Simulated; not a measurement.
YbAs:

```
Yb As
1.0
     0.00000    2.84900    2.84900
     2.84900    0.00000    2.84900
     2.84900    2.84900    0.00000
Yb As
1 1
Direct
  0.00000 0.00000 0.00000
  0.50000 0.50000 0.50000
```

Base run:

- Program: an electronic-structure code
- Functional: PBE
- Potentials or basis: built-in PAW
- Cutoff: 420 eV (not typed: the program's choice for these potentials)
- k mesh: 8 × 8 × 8
- Occupations: gaussian, width 0.03 eV
- Spin: collinear spin, ferromagnetic start
- Starting moments: [1.0, 0.0] μB

Its results: band gap on the k mesh none (metal or under the smearing width); pressure 3.6 GPa; net moment 0.17 μB per cell.

Problem. The run is repeated on the same cell with these changes: occupations from gaussian, width 0.03 eV to gaussian, width 0.1 eV. What comes out?

Solution. Band gap on the k mesh none (metal or under the smearing width); pressure 3.6 GPa; net moment 0.00 μB per cell.

Caveats: spin-orbit coupling is left out, which moves the levels of the heavy elements; without U or exact exchange the f levels are misplaced, which can close gaps and shift moments and volumes; the starting moments weren't kept (some runs).

Run times: of two timed runs behind this (PBE single point; inputs of 2 atoms), the shorter needed 3.1 s of wall time and the longer 3.6 s, on 2 threads of AMD EPYC 7R43 (Zen 3) or Arm Neoverse V2. The hosts were shared with other jobs. The program was a development build.
